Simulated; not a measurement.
**TiRu**

```
Ti Ru
1.0
     3.06700    0.00000    0.00000
     0.00000    3.06700    0.00000
     0.00000    0.00000    3.06700
Ti Ru
1 1
Direct
  0.50000 0.50000 0.50000
  0.00000 0.00000 0.00000
```

Atoms are numbered in the order listed.

Conventional cell: a = 3.067 Å, b = 3.067 Å, c = 3.067 Å, α = 90.00°, β = 90.00°, γ = 90.00°. Ti (atom 1) has 8 Ru at 2.66 Å as nearest neighbours. Around Ru (atom 2) lie 8 Ti at 2.66 Å.

The cell is COD entry 1527977, as deposited and not checked against the literature; nothing was relaxed.

Methods: DFT, PBE, all-electron LAPW, scalar-relativistic; DFT, PBE, PAW with the program's default frozen-core files, scalar-relativistic.

For LAPW: a Γ-centred 12×12×12 k mesh, Fermi–Dirac smearing of 0.05 eV, basis error target 0.5 meV/atom, no spin polarisation. PAW takes a cutoff of 420 eV at this cell. The runs share mesh, smearing and spin set-up. Values come from LAPW unless marked.

```yaml
Pressure_at_this_cell: 3.09 GPa
Band_gap: "none: bands cross the Fermi level, a metal"
Density_of_states_at_the_Fermi_level_0.2_eV_bin: 0.48 states/eV per cell
Löwdin_charges_with_0.20_e_of_the_cell_spilling_out_of_the_atomic_basis_so_their_sizes_and_signs_hang_on_that_basis: Ti1 0.39, Ru2 -0.19 e
Bader_charges_from_the_PAW_run: Ti1 +1.33, Ru2 -1.33 e
Volume_per_atom: 14.42 Å³
```

Of two timed runs behind this (inputs of 2 atoms), the shorter took 18 s of wall time and the longer 43 s, on one thread of Arm Neoverse V1. Launch command: `dft run input.yaml --threads 1 --pin off --max-ram 2048MiB --backend cpu --events-out ev --progress --plain --runs-dir out`. The hosts were shared, and the program was a development build.
